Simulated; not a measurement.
## Migration of Cu in Si

Theory: DFT PBE, scalar-relativistic, plane waves, PAW. Run with 420 eV cutoff, 2×2×2 k-mesh, shifted by half a step, Gaussian smearing of 0.02 eV, no spin polarisation.

In a supercell of 32 host sites with charge +1, interstitial Cu hops to an equivalent place, moving 2.34 Å between the relaxed ends. Climbing-image nudged elastic band at fixed cell with images 0 (start) to 6 (end), the path measured over all atoms, converged to 0.05 eV/Å; the order of the saddle wasn't checked, and the small cell leaves errors of about a tenth of an eV.

Command:

```bash
dft run input.yaml --threads 4 --pin off --max-ram 10240MiB --backend cpu --events-out ev --progress --plain --runs-dir out
```

Input:

```yaml
crystal:
  lattice:
    - [5.470093659, -5.470093659, -5.470093659]
    - [-5.470093659, -5.470093659, 5.470093659]
    - [-5.470093659, 5.470093659, -5.470093659]
  atoms:
    - { symbol: Si, position: [0.5000007137, 0.7506264003, 0.0006554648] }
    - { symbol: Si, position: [0.4999895235, 0.000555542, 0.750768607] }
    - { symbol: Si, position: [0.5000228113, 0.242468952, 0.4999861785] }
    - { symbol: Si, position: [0.24919704, 0.7498307905, 0.2492051968] }
    - { symbol: Si, position: [0.5000018438, 0.5000067737, 0.2432758927] }
    - { symbol: Si, position: [0.2501851999, -0.0005860637, -0.000584672] }
    - { symbol: Si, position: [0.2493663384, 0.2493645166, 0.7500316837] }
    - { symbol: Si, position: [0.0006196241, 0.7507378001, 0.5000032498] }
    - { symbol: Si, position: [0.2426601439, 0.5000100394, 0.4999770682] }
    - { symbol: Si, position: [-0.000555632, -0.0005489444, 0.2502383579] }
    - { symbol: Si, position: [-0.0006181634, 0.25018617, -0.0006098631] }
    - { symbol: Si, position: [0.7576168581, 0.7576063351, 0.7575765164] }
    - { symbol: Si, position: [0.0005865176, 0.4999969099, 0.7507301748] }
    - { symbol: Si, position: [0.7507535559, 0.0005895366, 0.4999974342] }
    - { symbol: Si, position: [0.7498799958, 0.2492477423, 0.2492541918] }
    - { symbol: Si, position: [0.7506087797, 0.4999992242, 0.0006469998] }
    - { symbol: Si, position: [0.25000291, 0.749992689, -2.33626e-05] }
    - { symbol: Si, position: [0.2499992863, 1.0000080565, 0.7500025658] }
    - { symbol: Si, position: [0.248799533, 0.2487489478, 0.5001103856] }
    - { symbol: Si, position: [-4.25076e-05, 0.749985728, 0.2499813028] }
    - { symbol: Si, position: [0.2486599342, 0.5000106746, 0.248799004] }
    - { symbol: Si, position: [1.0060644575, 1.0060775571, 1.0061007246] }
    - { symbol: Si, position: [2.6713e-06, 0.2500007758, 0.7499846863] }
    - { symbol: Si, position: [0.7513832016, 0.7513600713, 0.500202095] }
    - { symbol: Si, position: [-0.0058681722, 0.4999934748, 0.5000124704] }
    - { symbol: Si, position: [0.7499858676, 0.999978312, 0.2499886386] }
    - { symbol: Si, position: [0.7499733203, 0.2500099884, -1.15983e-05] }
    - { symbol: Si, position: [0.5000732203, 0.7512762827, 0.7513704616] }
    - { symbol: Si, position: [0.7513027929, 0.5000238621, 0.7513663309] }
    - { symbol: Si, position: [0.4999787487, 0.9939711904, 0.5000130661] }
    - { symbol: Si, position: [0.5000351133, 0.2486577163, 0.248842241] }
    - { symbol: Si, position: [0.4999894561, 0.499997044, -0.0054049033] }
    - { symbol: Cu, position: [0.5004383373, 0.5000798852, 0.5015963763] }
total_charge: 1
basis:
  ecutwfc: 420
  xc_grid: 2
kpoints:
  mp_grid: { grid: [2, 2, 2], shift: [0.5, 0.5, 0.5] }
hamiltonian:
  xc: pbe
scf:
  occupations: { method: gaussian, width: 0.02 }
output:
  forces: true
neb:
  images: 5
  f_tol: 0.05
  max_iterations: 70
  order_check: false
  final_atoms:
    - { symbol: Si, position: [0.5000231303, 0.7513832016, 0.0011811065] }
    - { symbol: Si, position: [0.4999869005, 0.0060644575, 0.7499637329] }
    - { symbol: Si, position: [0.5000505851, 0.248799533, 0.4986891473] }
    - { symbol: Si, position: [0.2500075556, 0.7499858676, 0.249997229] }
    - { symbol: Si, position: [0.4999924121, 0.4999894561, 0.2553943594] }
    - { symbol: Si, position: [0.2500018956, 2.6713e-06, 1.79851e-05] }
    - { symbol: Si, position: [0.2486492596, 0.2486599342, 0.7498609303] }
    - { symbol: Si, position: [-3.66681e-05, 0.7499733203, 0.4999849187] }
    - { symbol: Si, position: [0.2487969376, 0.5000732203, 0.4987027588] }
    - { symbol: Si, position: [-0.005861647, -0.0058681722, 0.2441193573] }
    - { symbol: Si, position: [1.0221e-05, 0.25000291, 2.62727e-05] }
    - { symbol: Si, position: [0.7512789308, 0.7513027929, 0.7499364621] }
    - { symbol: Si, position: [0.0060075583, 0.4999787487, 0.7499656826] }
    - { symbol: Si, position: [0.7499717644, -4.25076e-05, 0.4999761896] }
    - { symbol: Si, position: [0.7499912298, 0.2499992863, 0.2499967206] }
    - { symbol: Si, position: [0.7513773971, 0.5000351133, 0.0011928723] }
    - { symbol: Si, position: [0.2501640193, 0.7507535559, 0.0007561217] }
    - { symbol: Si, position: [0.2491956665, 0.9993818366, 0.7499916997] }
    - { symbol: Si, position: [0.2426501044, 0.2426601439, 0.4926830757] }
    - { symbol: Si, position: [0.0006322535, 0.7498799958, 0.250625804] }
    - { symbol: Si, position: [0.2493743133, 0.5000007137, 0.2493452489] }
    - { symbol: Si, position: [1.0005896077, 1.0005865176, 0.9998563428] }
    - { symbol: Si, position: [-0.0006337505, 0.24919704, 0.7499918433] }
    - { symbol: Si, position: [0.7506095555, 0.7506087797, 0.49996178] }
    - { symbol: Si, position: [-0.0005660185, 0.4999895235, 0.4992209165] }
    - { symbol: Si, position: [0.749881824, 1.0006196241, 0.2506163743] }
    - { symbol: Si, position: [0.7507712635, 0.2501851999, 0.0007698718] }
    - { symbol: Si, position: [0.500010523, 0.7576168581, 0.7500403417] }
    - { symbol: Si, position: [0.7575538593, 0.5000228113, 0.7500366328] }
    - { symbol: Si, position: [0.4999933124, 0.999444368, 0.49920601] }
    - { symbol: Si, position: [0.5000018218, 0.2493663384, 0.2493346547] }
    - { symbol: Si, position: [0.4999950701, 0.5000018438, 0.006725951] }
    - { symbol: Cu, position: [0.5003584522, 0.5004383373, 0.7488419611] }
```

Course of the band:

```json
{"iteration": "1", "largest band force (eV/Å)": "1.045", "climbing image": "none", "energies over image 0 (eV)": "0.000 0.101 0.240 0.312 0.240 0.101 0.000"}
{"iteration": "2", "largest band force (eV/Å)": "0.403", "climbing image": "3", "energies over image 0 (eV)": "0.000 0.056 0.119 0.148 0.119 0.056 0.000"}
{"iteration": "3", "largest band force (eV/Å)": "0.035", "climbing image": "3", "energies over image 0 (eV)": "0.000 0.048 0.098 0.119 0.098 0.048 0.000"}
```

Final band:

```tsv
image	path (Å)	E − E(0) (eV)	Cu x (Å)	Cu y (Å)	Cu z (Å)	force on Cu (eV/Å)
0	0.00	0.000	-2.742	-2.729	-2.746	0.01
1	0.40	0.048	-2.964	-2.507	-2.966	0.15
2	0.80	0.098	-3.193	-2.279	-3.194	0.09
3	1.19	0.119	-3.419	-2.052	-3.420	0.01
4	1.59	0.098	-3.645	-1.826	-3.646	0.09
5	1.99	0.048	-3.874	-1.598	-3.874	0.15
6	2.39	0.000	-4.097	-1.378	-4.096	0.01
```

Barrier 0.12 eV. Time: 92 s on 4 threads of AMD EPYC 9R45 96-Core Processor (Zen 5) (shared host), peak memory 3 GiB.